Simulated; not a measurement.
# GdBi (Fm-3m): free moments from the typed start

Computed with DFT, PBE, PAW with the program's default frozen-core files, scalar-relativistic.

Command: `dft run input.yaml --threads 1 --pin off --max-ram 3072MiB --backend cpu --events-out ev --progress --plain --runs-dir out`

```yaml
crystal:
  lattice:
    - [0.0, 3.1941487437, 3.1941487437]
    - [3.1941487437, 0.0, 3.1941487437]
    - [3.1941487437, 3.1941487437, 0.0]
  atoms:
    - { symbol: Gd, position: [0.0, 0.0, 0.0], spin: 7.0 }
    - { symbol: Bi, position: [0.5, 0.5, 0.5] }
magnetization:
  spin_polarized: true
kpoints:
  mp_grid: { grid: [9, 9, 9] }
scf:
  occupations: { method: fermi_dirac, width: 0.08 }
hamiltonian:
  xc: pbe
  pseudopotentials: { kind: paw }
output:
  forces: true
  stress: true
  eigenvalues: true
  populations: true
  dos: { projected: true, de: 0.1, e_range: [-8, 5] }
  write_density: true
  write_potential: true
  elf: true
  volumetric_format: npy
```

Output:

```
Gd: projections on atomic orbitals take those of the free atom [Kr 4d10] 4f7 5s2 5p6 5d1 6s2, of charge +0.00 (hamiltonian.pseudopotentials.projection_atoms); the dataset's partial waves leave at most 2.5e-4 of an orbital's norm unspanned inside its sphere
Engine: dft
Pseudopotentials: kind: paw
Pseudopotential: Gd, paw, valence charge 18, recommended cutoff 420 eV (normal), Gd.paw
Pseudopotential: Bi, paw, valence charge 15, recommended cutoff 420 eV (normal), Bi.paw
Functional definition: PBE
  parameter kappa = 0.804
  parameter beta = 0.06672455060314922
  exchange = pbe_x(kappa = kappa, mu = beta*pi^2/3)
  correlation = pbe_c(beta = beta)
Crystal: 2 atoms, lattice volume = 65.177 Å³
Basis set: ecut = 420 eV, 1243 PW (Γ), exchange–correlation on 64×64×64 points (8 copies of the dense FFT grid, shifted against one another)
Bands: 24, of which v1, the nominal top of the filled ones, is band 17 counted from 1 (16 counted from 0)
Symmetry: 48 space group operations
Space group: Fm-3m (ITA 225), of the structure as read, at distance tolerance 4.0e-5 Å
Magnetic group: BNS 225.116 (UNI 1618), of the structure as read, at distance tolerance 4.0e-5 Å
k-points: 35 of 729
Non-local potential: Gd, projectors of the file, l = 0: 3, l = 1: 2, l = 2: 2, l = 3: 3
Non-local potential: Bi, projectors of the file, l = 0: 2, l = 1: 2, l = 2: 2, l = 3: 2
PAW form: soft (Blöchl's): semilocal exchange-correlation on the pseudo side does not see the compensation charge
PAW one-centre angular grid: Gd, 590 points (default); XC on 64 Gauss nodes
PAW one-centre angular grid: Bi, 590 points (default); XC on 64 Gauss nodes
Initial density: superposition of atomic densities (chi_scale 0.1, normalization cell, long waves kept (reshape's long-wave potential 0.00 eV rms))
Starting moments: Σ|m| = 7 μB on 1 of 2 sites
Initial wavefunctions: pseudopotential atomic-orbital guess
Functional: x = pbe(κ = 0.804, μ = 0.2195149727645171), c = pbe(β = 0.06672455060314922)
SCF iter   1: F=—  HF=-21731.086183 eV  |F-HF|=—  |Δ(HF+E_count)|=         —  Δρ=2.71e-2 (↑2.71e-2 ↓1.81e-2)  dr2=1.99e0  dr2_m=5.63e-2  M=6.796 μB ∫|m|=6.892 μB  β_m=0.30  ethr=3.10e-3  ⟨swp⟩=5.1  Hψ=6348  notcnv=0
Mixer restart at iter 1: flushing history
preconditioner: auto → Kerker (q_TF=auto, 2.436 Å⁻¹)  [metal: Δε(μ)=0.025 eV  Ē_g=14.306 eV  σ=0.080 eV  W_gap=0.08  n_scr=14 (ndim 8)  ℏωp=25.6 eV  f_vac=0.000  D(μ)=2.32/eV (n_scr^D=14)]
spin=Collinear: Kerker preconditioning applied to the charge; magnetization (m = ρ↑ − ρ↓) channel mixes plain (no charge-response kernel on spin).
SCF iter   2: F=—  HF=-21730.684676 eV  |F-HF|=—  |Δ(HF+E_count)|=   4.02e-1  Δρ=1.62e-2 (↑1.62e-2 ↓1.36e-2)  dr2=7.08e-1  dr2_m=3.62e-2  M=6.830 μB ∫|m|=6.920 μB  β_m=0.44  ethr=3.10e-3  ⟨swp⟩=2.8  Hψ=3253  notcnv=0
SCF iter   3: F=—  HF=-21730.522076 eV  |F-HF|=—  |Δ(HF+E_count)|=   1.63e-1  Δρ=8.36e-3 (↑6.93e-3 ↓8.36e-3)  dr2=8.61e-2  dr2_m=1.81e-2  M=6.867 μB ∫|m|=6.950 μB  β_m=0.56  ethr=2.14e-3  ⟨swp⟩=2.9  Hψ=3138  notcnv=0
SCF iter   4: F=—  HF=-21730.571373 eV  |F-HF|=—  |Δ(HF+E_count)|=   4.93e-2  Δρ=6.82e-3 (↑1.58e-3 ↓6.82e-3)  dr2=2.76e-2  dr2_m=7.76e-3  M=6.914 μB ∫|m|=7.001 μB  β_m=0.78  ethr=2.61e-4  ⟨swp⟩=2.1  Hψ=3246  notcnv=0
SCF iter   5: F=—  HF=-21730.638571 eV  |F-HF|=—  |Δ(HF+E_count)|=   6.72e-2  Δρ=2.47e-3 (↑7.37e-4 ↓2.47e-3)  dr2=7.60e-3  dr2_m=9.87e-4  M=6.955 μB ∫|m|=7.072 μB  β_m=0.86  ethr=8.36e-5  ⟨swp⟩=2.1  Hψ=3442  notcnv=0
SCF iter   6: F=—  HF=-21730.638492 eV  |F-HF|=—  |Δ(HF+E_count)|=   7.88e-5  Δρ=2.95e-4 (↑2.95e-4 ↓2.74e-4)  dr2=2.46e-4  dr2_m=2.79e-6  M=6.959 μB ∫|m|=7.085 μB  β_m=0.93  ethr=2.30e-5  ⟨swp⟩=2.0  Hψ=3105  notcnv=0
SCF iter   7: F=—  HF=-21730.638726 eV  |F-HF|=—  |Δ(HF+E_count)|=   2.34e-4  Δρ=8.58e-5 (↑8.31e-5 ↓8.58e-5)  dr2=2.49e-5  dr2_m=7.38e-7  M=6.956 μB ∫|m|=7.079 μB  β_m=0.96  ethr=7.46e-7  ⟨swp⟩=2.1  Hψ=2857  notcnv=0
SCF iter   8: F=—  HF=-21730.638724 eV  |F-HF|=—  |Δ(HF+E_count)|=   1.78e-6  Δρ=1.75e-5 (↑1.75e-5 ↓1.62e-5)  dr2=1.28e-6  dr2_m=5.95e-9  M=6.956 μB ∫|m|=7.079 μB  β_m=0.98  ethr=7.55e-8  ⟨swp⟩=2.6  Hψ=2594  notcnv=0
SCF iter   9: F=—  HF=-21730.638724 eV  |F-HF|=—  |Δ(HF+E_count)|=   4.27e-8  Δρ=4.40e-6 (↑3.71e-6 ↓4.40e-6)  dr2=6.39e-8  dr2_m=4.43e-10  M=6.956 μB ∫|m|=7.079 μB  β_m=0.99  ethr=3.88e-9  ⟨swp⟩=2.6  Hψ=2776  notcnv=0
SCF iter  10: F=-21730.638724 eV  HF=-21730.638724 eV  |F-HF|=2.55e-9  |Δ(HF+E_count)|=   1.76e-8  Δρ=1.79e-6 (↑1.48e-6 ↓1.79e-6)  dr2=7.40e-9  dr2_m=4.60e-11  M=6.956 μB ∫|m|=7.079 μB  ethr=1.94e-10  ⟨swp⟩=7.4  Hψ=11983  notcnv=0
SCF 1 converged in 10 iterations: F = -21730.638724 eV  dr2 = 7.40e-9
  greatest PAW one-centre occupation: 0.999 electrons in one spin orbital (limit 2), on the Gd atom at site 0 (counted from 0), in its partial waves of l = 0
SCF converged after 10 iterations
Magnetization: 6.9557 μB (19.9778 up, 13.0222 down)
Absolute magnetization: 7.0808 μB (∫|ρ↑−ρ↓|, with the PAW one-centre terms)
Spin contamination: 0.0336 ħ² per cell (⟨S²⟩ above its minimum at these occupations)
Per-site moments (μB) at R_I (Å): [(6.934341661164131, 1.31758635677625), (-0.0523004499967089, 1.31758635677625)]
Free energy (F): -21730.638724 eV
Harris-Foulkes:  -21730.638724 eV  (|F-HF|=2.55e-9)
Internal energy: -21730.623800 eV  (E = F + TS)
E sigma→0 (E₀):  -21730.631262 eV
Entropy (-TS):   -0.014924 eV (-7.462 meV/atom)
Fermi energy:    11.373006 eV
--- Per-component energies (eV) ---
  E_band       = -124.412036
  E_kinetic    = 704.856484
  E_local      = -3683.117961  (includes V_loc(G=0)·N_el)
  E_nonlocal   = 849.866471
  E_hartree    = 1396.153501
  E_xc         = -383.333119
  E_vxc        = -395.956797  (∫ρ·V_xc dr)
  E_paw        = -17114.996676  (= ΣΔE_a)
  E_vpaw       = -392.364819  (= ΣTr[D̂ρ^β])
  E_aug_tail   = -0.000443  (compensation charges beyond the density's cutoff)
  E_ewald      = -3500.052059
  E_smearing   = -0.014924  (= −TS)
  E_closure    = 0.000000  (closes the sum)
  Σ components = -21730.638724   (vs F -21730.638724, Δ=0.00e0)
--- Forces (eV/Å), atoms counted from 1 ---
  atom   1  Gd    -0.00000000     0.00000000     0.00000000
  atom   2  Bi     0.00000000    -0.00000000     0.00000000
  max |Σ_I F_I| component: 1.41e-28 eV/Å
--- Stress (GPa, compression-positive) ---
        0.496272       0.000000       0.000000
       -0.000000       0.496272       0.000000
        0.000000      -0.000000       0.496272
  P = ⅓ Tr σ = 0.4963 GPa (4.963 kbar)
--- Band table (eV; the first three rows and the last of 70) ---
  k-point 0 ↑: bands = ["-33.9340", "-11.3370", "-11.3370", "-11.3370", "-10.4996", "-10.4996", "-10.4466", "-10.4466", "-10.4466", "0.4102", "6.6699", "6.6742", "6.6742", "6.6742", "6.7133", "6.7133", "6.7133", "12.3744", "12.3744", "12.3744", "12.4229", "12.4229", "12.4229", "13.0699"]
  k-point 1 ↑: bands = ["-33.9337", "-11.3543", "-11.3543", "-11.3501", "-10.4810", "-10.4810", "-10.4450", "-10.4450", "-10.4442", "0.5131", "6.6718", "6.6733", "6.6794", "6.6794", "6.7106", "6.7106", "6.7134", "10.9333", "11.5015", "11.5015", "12.5957", "12.5957", "12.6950", "14.0834"]
  k-point 2 ↑: bands = ["-33.9328", "-11.3950", "-11.3950", "-11.3830", "-10.4469", "-10.4469", "-10.4384", "-10.4310", "-10.4310", "0.7923", "6.6730", "6.6775", "6.6930", "6.6930", "6.7044", "6.7044", "6.7139", "9.3951", "10.6211", "10.6211", "12.8388", "12.9493", "12.9493", "15.4968"]
  k-point 34 ↓: bands = ["-30.8746", "-10.5665", "-10.5120", "-10.4585", "-10.4545", "-10.4439", "-9.1776", "-9.1675", "-9.0745", "1.3506", "8.9717", "9.5403", "9.6691", "11.7905", "11.8062", "11.8385", "11.8397", "11.8688", "11.8718", "11.9456", "13.9733", "14.3686", "15.0200", "15.6333"]
--- Löwdin populations: 2 sites ---
  site symbol       q [e]    m [muB]
     0     Gd     17.5373     7.0484
     1     Bi     15.4217    -0.0942
  spilling = 0.001241 (of n_electrons = 33.000000)
```

populations.tsv:

```
# site	symbol	l	j	q_up	q_dn
# orbitals = lowdin
# n_electrons = 33.000000
# spilling = 0.001241
# projection_atom_Gd: [Kr 4d10] 4f7 5s2 5p6 5d1 6s2
0	Gd	0_5S	-	0.988449	0.990675
0	Gd	0_6S	-	0.232377	0.219124
0	Gd	1_5P	-	2.993511	2.989648
0	Gd	2_5D	-	1.081792	0.877815
0	Gd	3_4F	-	6.996763	0.167194
1	Bi	0_6S	-	0.831016	0.834882
1	Bi	1_6P	-	1.838746	1.929699
1	Bi	2_5D	-	4.994001	4.993354
```

Site moments (μB): Gd1 6.93, Bi2 -0.05. Cell moment 6.96 μB.

The magnetic group in the log treats spin as a scalar label, without spin–orbit coupling.

Without U a semilocal functional puts the f levels too near the Fermi level, which can change moments and the order of magnetic states; site and cell moments are spin moments. Spin–orbit coupling is left out although heavy atoms are present. With open f shells a run can end in a state that isn't the lowest. These are results for the start and cell typed. The real compound can order otherwise, in a larger cell, or not at all, since semilocal functionals at zero temperature often overstate magnetism.

It took 21 s on 1 thread of Arm Neoverse N1, on a shared host, peak memory 0.44 GiB.
